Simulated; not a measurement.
The calculation used DFT r2SCAN, scalar-relativistic, plane waves, PAW.

Structure of SrZn₂As₂:

```
CELL_PARAMETERS angstrom
4.21459 0.00000 0.00000
-2.10730 3.64994 0.00000
0.00000 0.00000 7.26895
ATOMIC_POSITIONS crystal
Sr 0.00000 0.00000 0.00000
Zn 0.66667 0.33333 0.37141
Zn 0.33333 0.66667 0.62859
As 0.66667 0.33333 0.72789
As 0.33333 0.66667 0.27211
```

Cutoff 500 eV; k points 6×6×4 on the computed 5-atom cell (Γ-centred); Gaussian smearing, width 0.02 eV; no spin polarisation.

Levels along Γ–M–K–Γ–A–L–H–A | L–M | H–K, in eV from a zero inside the gap, sorted by energy at each point. Points in fractions of the primitive reciprocal vectors: Γ (0.000 0.000 0.000), M (0.500 0.000 0.000), K (0.333 0.333 0.000), A (0.000 0.000 0.500), L (0.500 0.000 0.500), H (0.333 0.333 0.500).
```tsv
point	k (1/Å, with 2π)	band 29	band 30	band 31	band 32	band 33	band 34	band 35
Γ	0.000	-1.68	-0.51	-0.36	-0.36	0.36	0.94	2.06
-	0.430	-3.05	-2.24	-1.39	-1.25	1.26	2.21	3.15
M	0.861	-3.16	-2.73	-2.53	-1.82	0.64	2.77	2.82
-	1.109	-3.74	-3.02	-2.47	-2.16	2.01	2.94	3.15
K	1.358	-4.57	-2.61	-2.61	-2.51	3.20	3.23	3.23
-	1.855	-3.42	-2.73	-1.92	-1.18	2.00	2.45	3.26
Γ	2.352	-1.68	-0.51	-0.36	-0.36	0.36	0.94	2.06
-	2.568	-1.55	-1.55	-0.63	-0.63	0.37	1.63	2.60
A	2.784	-1.26	-1.26	-1.03	-1.03	0.39	1.70	2.95
-	3.214	-2.59	-2.31	-1.87	-1.17	1.48	2.20	2.79
L	3.644	-3.15	-2.97	-1.48	-1.45	1.02	1.50	2.25
-	3.893	-3.63	-2.99	-2.31	-1.78	1.47	2.33	2.73
H	4.141	-4.18	-3.15	-2.35	-2.35	2.03	2.03	4.53
-	4.638	-2.71	-2.64	-1.82	-1.74	1.93	2.23	3.18
A	5.135	-1.26	-1.26	-1.03	-1.03	0.39	1.70	2.95
L	5.135	-3.15	-2.97	-1.48	-1.45	1.02	1.50	2.25
-	5.351	-3.16	-2.87	-2.04	-1.62	0.79	2.21	2.41
M	5.567	-3.16	-2.73	-2.53	-1.82	0.64	2.77	2.82
H	5.567	-4.18	-3.15	-2.35	-2.35	2.03	2.03	4.53
-	5.784	-4.41	-2.80	-2.48	-2.48	2.48	2.48	3.71
K	6.000	-4.57	-2.61	-2.61	-2.51	3.20	3.23	3.23
```

Cost: 1 run of about 0.81 core-minutes, on AMD EPYC 9R45 (Zen 5) (shared hosts).